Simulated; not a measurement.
# InRh: sound and stiffness along [100], [110] and [111]

Theory: DFT PBEsol, scalar-relativistic, plane waves, PAW. Settings: 420 eV plane-wave cutoff, Γ-centred 14×14×14 mesh, Fermi-Dirac smearing of 0.15 eV. No spin polarisation.

The cell, relaxed at this level:
```yaml
crystal:
  lattice:
    - [3.19020, 0.00000, 0.00000]
    - [0.00000, 3.19020, 0.00000]
    - [0.00000, 0.00000, 3.19020]
  atoms:
    - { symbol: In, position: [0.50000, 0.50000, 0.50000] }
    - { symbol: Rh, position: [0.00000, 0.00000, 0.00000] }
```

In a metal, frequencies and elastic constants depend on the k mesh and the smearing, soft modes and shear constants most.

With ions relaxed, on the cubic axes: C11 = 187.4, C12 = 166.4, C44 = 89.4 GPa. The density is 11.135 g/cm³.

Task: Is the crystal stable against strain, and how anisotropic is it?

Result: Born's conditions hold: C11 + 2C12 = 520.1, C11 − C12 = 21.0 and C44 = 89.4 GPa are all positive. B = (C11 + 2C12)/3 = 173.4 GPa. The two shear moduli are C44 and C′ = (C11 − C12)/2 = 10.5 GPa, so Zener's ratio is A = C44/C′ = 8.51: the tetragonal shear C′ is the soft one, as in many fcc and bcc metals and zincblende crystals. The Cauchy pressure C12 − C44 is 77.0 GPa; it would vanish for pair forces between atoms on inversion centres at zero pressure, and a positive value is usual with metallic or many-body binding.

Task: Give the sound speeds along the three symmetry directions.

Result: The Christoffel equation gives ρv² for each branch:
```csv
direction,branch,ρv²,GPa,v (m/s)
[100],L,C11,187.4,4102
[100],T (×2),C44,89.4,2833
[110],L,(C11 + C12 + 2C44)/2,266.3,4890
[110],"T, u ∥ [001]",C44,89.4,2833
[110],"T, u ∥ [1-10]",(C11 − C12)/2,10.5,971
[111],L,(C11 + 2C12 + 4C44)/3,292.6,5126
[111],T (×2),(C11 − C12 + C44)/3,36.8,1818
```

Task: How does Young's modulus depend on direction?

Result: Inverting gives S11 = 32.372, S12 = -15.225, S44 = 11.187 TPa⁻¹. Along a unit vector (l, m, n), 1/E = S11 − 2(S11 − S12 − S44/2)(l²m² + m²n² + n²l²), where the last bracket is 0, 1/4 and 1/3 for [100], [110] and [111]: E = 31, 88 and 229 GPa. With A > 1 the body diagonal is stiffest. For a film on (001), the biaxial modulus is C11 + C12 − 2C12²/C11 = 58 GPa and the normal strain is −2C12/C11 = -1.78 times the in-plane one.

Wall-clock times: PBEsol phonon run, 85 s; PBEsol elastic-constant run (2 atoms), 2.7 min. They ran on one thread of Arm Neoverse N1. Launch command: `dft run input.yaml --threads 1 --pin off --max-ram 3072MiB --backend cpu --events-out ev --progress --plain --runs-dir out`. Each time covers all that its run computed. The hosts were shared with other jobs. The program was a development build.
